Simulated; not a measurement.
# Relaxation of CaPd5

These are results of DFT PBEsol, scalar-relativistic, plane waves, PAW, not measurements. Settings: 420 eV cutoff, 12×12×10 k-mesh, Gaussian smearing of 0.10 eV, no spin polarisation.

What was changed: relaxed at 90 GPa.

Other phases may be more stable at this pressure.

Command:

```bash
dft run input.yaml --threads 1 --pin off --max-ram 2560MiB --backend cpu --events-out ev --progress --plain --runs-dir out
```

Input:

```yaml
crystal:
  lattice:
    - [4.7294455039, 0.0, 0.0]
    - [-2.3647227519, 4.0958199522, 0.0]
    - [0.0, 0.0, 4.0413925984]
  atoms:
    - { symbol: Ca, position: [0.0, 0.0, 0.0] }
    - { symbol: Pd, position: [0.5, 0.0, 0.5] }
    - { symbol: Pd, position: [0.5, 0.5, 0.5] }
    - { symbol: Pd, position: [0.0, 0.5, 0.5] }
    - { symbol: Pd, position: [0.3333333333, 0.6666666667, 0.0] }
    - { symbol: Pd, position: [0.6666666667, 0.3333333333, 0.0] }
basis:
  ecutwfc: 420
kpoints:
  mp_grid: { grid: [12, 12, 10] }
hamiltonian:
  xc: pbesol
scf:
  occupations: { method: gaussian, width: 0.1 }
output:
  forces: true
  stress: true
  eigenvalues: true
  write_density: true
  write_potential: true
  elf: true
  volumetric_format: npy
relax:
  adjacent_minimum: "off"
  f_tol: 0.008
  max_steps: 50
  cell: { stress_tol: 0.08, p_target: 90.0 }
```

F is the free energy. Steps run on the plane waves of an earlier cell, but the last one, and at times one on the way, on a freshly chosen basis, so a repeated geometry can differ a little in energy. The relaxation lowers the enthalpy F + PV at the target pressure, so F itself can rise.

Steps:

```tsv
step	F − F(1) (eV)	largest force component (eV/Å)	V (Å³/atom)	P (GPa)
1	0.0000	0.000	13.048	84.21
2	1.0482	0.000	12.736	96.52
3	0.4990	0.000	12.893	90.06
4	0.4975	0.000	12.893	90.00
5	0.4980	0.000	12.893	90.01
```

Relaxed structure:

```
CELL_PARAMETERS angstrom
4.69771 0.00000 0.00000
-2.34885 4.06833 0.00000
0.00000 0.00000 4.04779
ATOMIC_POSITIONS crystal
Ca 0.00000 0.00000 0.00000
Pd 0.50000 0.00000 0.50000
Pd 0.50000 0.50000 0.50000
Pd 0.00000 0.50000 0.50000
Pd 0.33333 0.66667 0.00000
Pd 0.66667 0.33333 0.00000
```

Symmetry: P6/mmm, No. 191, hexagonal system. Conventional cell: a = 4.698 Å, b = 4.698 Å, c = 4.048 Å, α = 90.00°, β = 90.00°, γ = 120.00°. Ca (site symmetry 6/mmm) is surrounded by 18 Pd at 2.71 to 3.10 Å. Pd (site symmetry mmm) is surrounded by 8 Pd at 2.35 to 2.44 Å. Pd (site symmetry -6m2) is surrounded by 9 Pd at 2.44 to 2.71 Å and 3 Ca at 2.71 Å.

The run converged. It took 47 s on 1 thread of AMD EPYC 9R45 96-Core Processor (Zen 5), with other jobs on the host, peak memory 0.69 GiB.